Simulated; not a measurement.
**One structure type (Cmcm), one member withheld**

All numbers below come from DFT, r2SCAN, all-electron LAPW, scalar-relativistic.

All cells have space group Cmcm and are held fixed (conventional cell and sites). Prototypes and MP cells are computed structures that needn't be known or stable phases of these compounds. Gaps are the smallest over the k mesh and a high-symmetry path; Bader charges come from PAW runs of the same cells. Semilocal functionals give too small gaps and can close them; gaps under 0.4 eV may also close off the mesh. Rows with a moment start ferromagnetic; other orders may lie lower, and can open a gap.

Spin–orbit coupling is left out, though it moves levels of the heavy atoms by tenths of an eV or more.

Semilocal functionals without a Hubbard term describe localised f shells poorly; where the shell is localised, the real material differs.

Ba: a = 4.63 Å, b = 8.02 Å, c = 7.29 Å, α = 90.00°, β = 90.00°, γ = 90.00°; Ba 4c (0.000 0.333 0.750); 9×9×5 mesh, smearing 0.05 eV, MP-relaxed cell mp-56
Eu: a = 3.99 Å, b = 6.96 Å, c = 6.34 Å, α = 90.00°, β = 90.00°, γ = 90.00°; Eu 4c (0.000 0.163 0.250); 12×12×7 mesh, smearing 0.05 eV, MP-relaxed cell mp-21462
Ce: a = 3.15 Å, b = 6.17 Å, c = 5.22 Å, α = 90.00°, β = 90.00°, γ = 90.00°; Ce 4c (0.000 0.097 0.250); 12×12×7 mesh, smearing 0.05 eV, MP-relaxed cell mp-64

```
compound  P (GPa)  gap (eV)  cell moment (μB)
      Ba     -0.2      none   unpolarised run
      Eu     -0.3      none              16.4
```

**Question.** Predict the row of Ce (its pressure aside) (no spin polarisation).

**Answer.** Gap (eV): none.

Timing: 6 timed runs behind this (inputs of 2 atoms) took 22 s to 5.1 min of wall time each (median 2.1 min), on one thread (processor not recorded). The program was a development build.
